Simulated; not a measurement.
## From barrier to diffusion: Hf in Ti

Computed with DFT PBE, scalar-relativistic, plane waves, PAW. Run with 420 eV cutoff, 4×4×4 k-mesh, shifted by half a step, Gaussian smearing of 0.10 eV, no spin polarisation.

Host crystal, relaxed:

```
Ti
1.0
    -1.62775    1.62775    1.62775
     1.62775   -1.62775    1.62775
     1.62775    1.62775   -1.62775
Ti
1
Direct
  0.00000 0.00000 0.00000
```

In a supercell of 16 host sites, Hf trades places with a neighbouring Ti vacancy, moving 1.70 Å. Climbing-image nudged elastic band at fixed cell; the order of the saddle wasn't checked, and the small cell leaves errors of about a tenth of an eV.

Spin-orbit coupling is left out, which matters for the bands and energies of heavy elements.

| image | path (Å) | E − E(0) (eV) |
| --- | --- | --- |
| 0 | 0.00 | 0.000 |
| 1 | 0.40 | 0.153 |
| 2 | 0.80 | 0.530 |
| 3 | 1.21 | 0.777 |
| 4 | 1.61 | 0.530 |
| 5 | 2.01 | 0.153 |
| 6 | 2.41 | 0.000 |

Problem. What are the barriers forward and back, and what attempt frequency does the shape suggest?

Solution. Forward 0.78 eV, back 0.78 eV, the ends being level. For a sinusoidal profile E_b sin²(πx/l), with the Hf atom alone moving, ν = (1/l)√(E_b/2m) = 2.7×10¹² s⁻¹, within an order of magnitude of the customary 10¹³ s⁻¹; a true prefactor needs the vibrations at the minimum and at the saddle.

Problem. With ν = 10¹³ s⁻¹, how often does the exchange happen at 300, 600 and 1000 K once atom and vacancy are neighbours, taking the host as solid throughout? Does that give the diffusivity?

Solution. k = ν exp(−E_b/k_BT):
| T (K) | k (1/s) | wait (s) |
| --- | --- | --- |
| 300 | 0.89 | 1.1 |
| 600 | 3.0×10⁶ | 3.4×10⁻⁷ |
| 1000 | 1.2×10⁹ | 8.2×10⁻¹⁰ |

No. The atom can jump only when a vacancy is beside it, so where vacancies are thermal the activation energy of diffusion adds the vacancy's formation energy less any binding to Hf; where doping, quenching or off-stoichiometry fixes their number, it doesn't. And repeated exchanges only swap the two back and forth: Hf gets on when the vacancy moves round it by other jumps, which the correlation factor counts. An error of 0.1 eV in the barrier changes k by a factor of 48 at 300 K and 3.2 at 1000 K.

Cost: 1 run of about 23 core-minutes, on Intel Xeon Platinum 8488C (Sapphire Rapids) (shared hosts).